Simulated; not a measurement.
# Na2S with Sr replacing Na — gradients around a point defect

Defect: Sr replacing Na, cell charge +1, 24 atoms; a supercell of Na2S (space group Pnma) built from a computed structure from the Materials Project (it need not be an observed phase), with all atoms left at the host's positions.

Space group Cm (No. 8); a = 14.1279, b = 8.5854, c = 10.9075 Å, β = 130.36°.

```
site  Wyckoff  site symmetry       x       y       z
 Na1       4b              1  0.5160  0.2500  0.9271
  Sr       2a              m  0.3015  0.5000  0.8320
 Na4       2a              m  0.3015  0.0000  0.8320
 Na5       2a              m  0.9695  0.0000  0.6680
 Na6       2a              m  0.9695  0.5000  0.6680
 Na7       2a              m  0.6610  0.0000  0.4271
 Na8       2a              m  0.1610  0.0000  0.4271
 Na9       4b              1  0.4485  0.2500  0.1680
Na11       2a              m  0.7340  0.0000  0.0729
Na12       2a              m  0.2340  0.0000  0.0729
Na13       4b              1  0.5890  0.2500  0.5729
Na15       4b              1  0.7805  0.7500  0.3320
 S17       4b              1  0.1923  0.7500  0.8877
 S19       4b              1  0.3046  0.2500  0.6123
 S21       2a              m  0.9454  0.0000  0.3877
 S22       2a              m  0.4454  0.0000  0.3877
 S23       2a              m  0.5577  0.0000  0.1123
 S24       2a              m  0.5577  0.5000  0.1123
```

One atom of each set is listed; the run and its k-mesh use a cell of 24 atoms with edges of 9.35, 10.91, 8.27 Å.

Computed with an electronic-structure code: DFT, PBE, plane waves and PAW, scalar-relativistic, 420 eV cutoff, Γ-centred 3×3×3 k-points, Fermi–Dirac smearing 0.01 eV, cell charge +1.

V_zz is the principal component of the electric field gradient with the largest magnitude, η = (V_xx − V_yy)/V_zz and C_Q = eQV_zz/h.

Moments used: Q(87Sr) = 305.0 mb; Q(33S) = -69.40 mb; Q(23Na) = 104.0 mb.

The last gradient column comes from a run on the pure host: its own cell of 12 atoms at the same lattice, PBE, 4×7×4 k-points, atoms as given. Small differences can come from the two k-meshes.

Question: What gradients do the nuclei at and around the defect feel?

Answer: The run is not spin-polarised.

```
site  atoms alike  distance (Å)  V_zz (10²¹ V/m²)     η  C_Q (MHz)  V_zz (η) in the pure host
  Sr            1          0.00              3.69  0.16       27.2             Na 0.41 (0.02)
 S24            1          2.85             -0.59  0.35      0.987                0.59 (0.87)
 S17            2          2.93             -0.84  0.88       1.41                0.59 (0.87)
 S19            2          3.24              1.14  0.32      -1.91                0.59 (0.87)
Na13            2          3.26             -0.57  0.33      -1.43               -0.59 (0.37)
 Na1            2          3.29             -0.72  0.71      -1.82               -0.59 (0.37)
Na11            1          3.33             -0.61  0.36      -1.53               -0.59 (0.37)
 Na7            1          3.48             -0.55  0.31      -1.38               -0.59 (0.37)
 Na9            2          3.53              0.43  0.53       1.08                0.41 (0.02)
 Na5            1          3.79              0.43  0.04       1.09                0.41 (0.02)
 Na6            1          3.79              0.38  0.14      0.953                0.41 (0.02)
 S22            1          4.15              1.80  0.20      -3.01                0.59 (0.87)
 S23            1          5.15             -0.70  0.15       1.17                0.59 (0.87)
Na15            2          5.69              0.47  0.23       1.19                0.41 (0.02)
```

The nearest sites are listed, then the nearest (where missing) and the farthest of each element: 14 of 18 sites, with |V_zz| up to 1.07 on the others.

Against the pure host, among the host's own atoms, the gradient tensor moves most on S22 at 4.15 Å, by 1.60 along its most changed direction (V_zz from 0.59 to 1.80); on Na15, the farthest listed (5.69 Å), it moves by 0.12. On S17 and S23 the largest value lies along another axis than in the host, so the two V_zz can't be compared directly.

The impurity has 5 S at 2.85–3.24 Å.

The defect repeats with the cell of 24 atoms, so it feels its images. S23 and Na15 lie about as near to a second image as to the first, so V_zz and η there (zeros too) aren't those beside a lone defect. A uniform background compensates the cell's charge. Without spin–orbit coupling (the program notes it for Sr) the gradients can shift by some per cent, and by up to a factor of two, as the program warns. The neighbours have not yet relaxed around the defect (largest force 0.52 eV/Å), and relaxing can change the values around it severalfold. Where η is near 1 the sign of V_zz means little.

The run took 94 s of wall time (94 s of CPU time) and 1 GiB at its peak, on 1 thread of Arm Neoverse V2 (aarch64; 8 cores open to the job, memory cap 3.0 GiB, no GPU), a shared host with a load of 0.5 a core.
